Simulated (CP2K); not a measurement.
CaF2 (Fluorite):

```xyz
3
Lattice="3.8622 0.0000 0.0000 1.9311 3.3448 0.0000 1.9311 1.1149 3.1535" Properties=species:S:1:pos:R:3 pbc="T T T"
Ca    0.0000    0.0000    0.0000
F     5.7933    3.3448    2.3651
F     1.9311    1.1149    0.7884
```

```yaml
Program: CP2K 2026.2
Task: single point
Functional: PBE
Potentials_or_basis: POTENTIAL_UZH Ca GTH-PBE-q10, F GTH-PBE-q7; TZVP-MOLOPT-PBE-GTH basis
Density_cutoff: 10204 eV
k_mesh: 8 × 8 × 8
Occupations: fermi-dirac, width 0.05 eV
Spin: no spin polarisation
```

On this cell: pressure 3.1 GPa; largest force zero by symmetry; band gap on the k mesh 7.25 eV, indirect (least direct gap 7.52 eV).

The same run follows on a disturbed copy (atoms moved at random, drawn with an rms of 0.05 Å):

```
CELL_PARAMETERS angstrom
3.86222 0.00000 0.00000
1.93111 3.34478 0.00000
1.93111 1.11493 3.15349
ATOMIC_POSITIONS crystal
Ca 0.01836 0.99261 0.98939
F 0.74299 0.75433 0.75807
F 0.25247 0.23975 0.24184
```

What changes?

The energy moves by +9.5 meV/atom; pressure 3.4 GPa; largest force 0.460 eV/Å; band gap on the k mesh 7.23 eV, indirect (least direct gap 7.49 eV).

Forces in eV/Å, atoms in the order of the input:
```
Ca  -0.293  0.130  0.150
F    0.068 -0.368 -0.268
F    0.198  0.189  0.132
```

Stress tensor (GPa, compression positive):
```
4.44 0.07 0.07
0.07 3.12 0.59
0.07 0.59 2.68
```

The forces don't sum to zero, so they hold noise of the program's grid.

Caveats: the basis of atomic orbitals isn't converged, which shifts pressures, moduli and gaps.

A k mesh can miss the band edges.

Timing: of two timed runs behind this (PBE single point; inputs of 3 atoms), the shorter needed 32 s of wall time and the longer 47 s, on one thread of Arm Neoverse V2. Launch command: `OMP_NUM_THREADS=1 cp2k.psmp -i caf2_scf.inp -o caf2_scf.out`. The hosts were shared with other jobs.
